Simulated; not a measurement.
TlCl with a Tl vacancy: gradients before and after relaxing the atoms

Start: a supercell of TlCl (space group Cmcm) built from a computed structure from the Materials Project (it need not be an observed phase), with all atoms left at the host's positions.

```xyz
23
Lattice="6.4071 -6.1110 0.0000 0.0000 12.2220 0.0000 0.0000 0.0000 9.4341" Properties=species:S:1:pos:R:3 pbc="T T T"
Tl    2.1357    1.3829    8.2549
Tl    4.2714    7.4939    3.5378
Tl    4.2714    7.4939    8.2549
Tl    0.0000    7.4939    3.5378
Tl    0.0000    7.4939    8.2549
Tl    2.1357   -1.3829    1.1793
Tl    2.1357   -1.3829    5.8963
Tl    4.2714    4.7282    1.1793
Tl    4.2714    4.7282    5.8963
Tl    0.0000    4.7282    1.1793
Tl    0.0000    4.7282    5.8963
Cl    2.1357    7.8648    1.1793
Cl    2.1357    7.8648    5.8963
Cl    4.2714    1.7538    1.1793
Cl    4.2714    1.7538    5.8963
Cl    0.0000    1.7538    1.1793
Cl    0.0000    1.7538    5.8963
Cl    2.1357    4.3572    3.5378
Cl    2.1357    4.3572    8.2549
Cl    4.2714   -1.7538    3.5378
Cl    4.2714   -1.7538    8.2549
Cl    0.0000   10.4682    3.5378
Cl    0.0000   10.4682    8.2549
```

Sites (sets of like atoms) are named by element and the number of their first atom in this list.

Level of theory: DFT, PBE, plane waves and PAW, scalar-relativistic, 420 eV cutoff, Γ-centred 3×3×2 k-points, Fermi–Dirac smearing 0.01 eV, cell charge -1.

The largest force at the start is 0.27 eV/Å. Relaxing the ions at fixed cell moves them by 0.192 Å at most (atom 6, Tl) and 0.114 Å rms. End positions:

```
CELL_PARAMETERS angstrom
6.40706 -6.11102 0.00000
0.00000 12.22203 0.00000
0.00000 0.00000 9.43414
ATOMIC_POSITIONS crystal
Tl 0.33333 0.28069 0.87500
Tl 0.67845 0.95055 0.37500
Tl 0.65729 0.94464 0.87500
Tl 0.98822 0.60544 0.37500
Tl 0.00937 0.62068 0.87500
Tl 0.33333 0.06657 0.13624
Tl 0.33333 0.06657 0.61376
Tl 0.66198 0.70785 0.12920
Tl 0.66198 0.70785 0.62080
Tl 0.00469 0.37921 0.12920
Tl 0.00469 0.37921 0.62080
Cl 0.33333 0.81503 0.13250
Cl 0.33333 0.81503 0.61750
Cl 0.67264 0.47145 0.11763
Cl 0.67264 0.47145 0.63237
Cl 0.99402 0.13214 0.11763
Cl 0.99402 0.13214 0.63237
Cl 0.33333 0.53831 0.37500
Cl 0.33333 0.52759 0.87500
Cl 0.67108 0.19398 0.37500
Cl 0.66207 0.19315 0.87500
Cl 0.99559 0.85623 0.37500
Cl 0.00460 0.86441 0.87500
```

| site | atom | moved (Å) | first shell before | first shell after | V_zz before (10²¹ V/m²) | η before |
| --- | --- | --- | --- | --- | --- | --- |
| Tl1 | 1 | 0.011 | 5 Cl at 2.97–3.20 Å | 5 Cl at 3.02–3.17 Å | 3.02 | 0.18 |
| Tl2 | 2 | 0.079 | 5 Cl at 2.97–3.20 Å | 7 Cl at 3.02–3.70 Å; also 2 Tl at 3.69 Å | 4.26 | 0.95 |
| Tl3 | 3 | 0.069 | 5 Cl at 2.97–3.20 Å | 5 Cl at 3.01–3.22 Å | 3.74 | 0.31 |
| Tl6 | 6 | 0.192 | 5 Cl at 2.97–3.20 Å | 7 Cl at 3.07–3.61 Å; also 1 Tl at 3.59 Å | -3.68 | 0.96 |
| Tl8 | 8 | 0.132 | 5 Cl at 2.97–3.20 Å | 5 Cl at 2.96–3.26 Å | 5.28 | 1.00 |
| Cl12 | 12 | 0.092 | 5 Tl at 2.97–3.20 Å | 5 Tl at 3.07–3.22 Å | 0.60 | 0.73 |
| Cl14 | 14 | 0.129 | 4 Tl at 2.97–3.20 Å | 4 Tl at 2.96–3.17 Å; also 1 Tl at 3.61 Å | -2.83 | 0.19 |
| Cl18 | 18 | 0.185 | 6 Tl at 3.20–3.79 Å | 6 Tl at 3.13–3.67 Å | -5.32 | 0.25 |
| Cl19 | 19 | 0.054 | 5 Tl at 2.97–3.20 Å | 5 Tl at 3.02–3.20 Å | -0.58 | 0.11 |
| Cl20 | 20 | 0.037 | 5 Tl at 2.97–3.20 Å | 6 Tl at 3.02–3.70 Å | -1.21 | 0.77 |

**Question.** What are V_zz and η after the relaxation?

**Answer.** 

```json
{"site": "Tl1", "atom": "1", "V_zz after": "-1.54", "η after": "0.22", "change of V_zz": "–"}
{"site": "Tl2", "atom": "2", "V_zz after": "2.53", "η after": "0.31", "change of V_zz": "-1.73"}
{"site": "Tl3", "atom": "3", "V_zz after": "2.69", "η after": "0.27", "change of V_zz": "-1.05"}
{"site": "Tl6", "atom": "6", "V_zz after": "-2.67", "η after": "0.39", "change of V_zz": "+1.01"}
{"site": "Tl8", "atom": "8", "V_zz after": "4.26", "η after": "0.73", "change of V_zz": "-1.02"}
{"site": "Cl12", "atom": "12", "V_zz after": "0.67", "η after": "0.38", "change of V_zz": "+0.07"}
{"site": "Cl14", "atom": "14", "V_zz after": "-2.50", "η after": "0.23", "change of V_zz": "+0.33"}
{"site": "Cl18", "atom": "18", "V_zz after": "-5.15", "η after": "0.15", "change of V_zz": "+0.17"}
{"site": "Cl19", "atom": "19", "V_zz after": "-0.85", "η after": "0.87", "change of V_zz": "-0.27"}
{"site": "Cl20", "atom": "20", "V_zz after": "-1.04", "η after": "0.47", "change of V_zz": "–"}
```

The largest change of V_zz along a kept axis is on Tl2, from 4.26 to 2.53. In per cent, |V_zz| changes by -41 to -19 on Tl, -12 to +46 on Cl (all sites that start above 0.5, bar those whose gradient vanishes or changes sign or whose main axis turns by over 40°). Where |V_zz| stays above 0.1 and the axes keep their order, η moves most on Cl19, from 0.11 to 0.87. On Tl2, Tl3, Cl12 V_xx and V_yy change places (or their axes turn by over 50°), so the two values of η hide a larger change. On Tl1, Cl20 the largest principal value lies along another axis in the second run, so the two V_zz can't be compared directly. The table leaves out 1 of the 11 sites, with |V_zz| up to 0.90; their tensors move by 0.62 at most along any direction. The statements above cover all sites. The host's own positions weren't relaxed first, so part of the change far from the defect can be the host's relaxation.

The defect repeats with the cell of 23 atoms, so it feels its images: sites between two images don't show the values beside a lone defect, and zeros or small values of η there can come from the images' arrangement. Cl and Tl carry a gradient in the pure host already, so the values there aren't the defect's effect alone. A uniform background compensates the cell's charge. Spin–orbit coupling is left out, which by the program's warning shifts gradients at and beside heavy atoms such as Tl by some per cent, and by up to a factor of two.
Before: The neighbours have not yet relaxed around the defect (largest force 0.27 eV/Å), so a real crystal will differ.

Cost: of two timed runs behind this (inputs of 23 atoms), the shorter needed 1.9 min of wall time and the longer 6.2 min, on one thread of Arm Neoverse V2. Launch command: `dft run input.yaml --threads 1 --pin off --max-ram 3072MiB --backend cpu --events-out ev --progress --plain --runs-dir out`. The machines were shared with other jobs. The program was a development build.
